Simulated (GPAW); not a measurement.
Al2O3 in GPAW: the effect of kernel

The system is Al2O3.

```
CELL_PARAMETERS angstrom
-2.88432 0.00000 0.00000
0.00000 4.99580 0.00000
1.44216 -2.49790 -9.33675
ATOMIC_POSITIONS crystal
Al 0.96652 0.91737 0.83761
Al 0.46652 0.41737 0.83761
Al 0.61652 0.56736 0.13759
Al 0.11652 0.06736 0.13759
O 0.86116 0.22726 0.78595
O 0.36116 0.72726 0.78595
O 0.47232 0.17176 0.00827
O 0.97232 0.67176 0.00827
O 0.58348 0.94958 0.23058
O 0.08348 0.44958 0.23058
```

The cell comes from a database or a generator and needn't be the stable form of this composition.

The cell isn't the ideal one: all O atoms moved 0.3 Å in one direction.

Alike in all runs:

```yaml
Program: GPAW 26.7.0
Task: dielectric tensor
Functional: PBE
Potentials_or_basis: GPAW PAW data sets (gpaw-data 1.2.1)
Cutoff: 600 eV
Basis: pw
k_mesh: 5 × 3 × 2
Occupations: fermi-dirac, width 0.001 eV
Spin: no spin polarisation
```

**Question.** One run gave: dielectric constant 2.51 mean. Which kernel did it use?
A. LR0.2
B. LR0.3
C. Bootstrap
D. RPA
E. LR0.1

**Answer.** D.

```tsv
kernel	dielectric constant (mean)
RPA	2.51
Bootstrap	3.12
LR0.1	2.54
LR0.2	2.56
LR0.3	2.58
```

Caveats: all runs use coarse meshes; the long-wavelength limit can be off by a per cent or two.

Timing: 5 timed runs behind this (inputs of 10 atoms) needed 6.7 min of wall time each, on one thread of Arm Neoverse V1. The hosts were shared, so the times are rough.
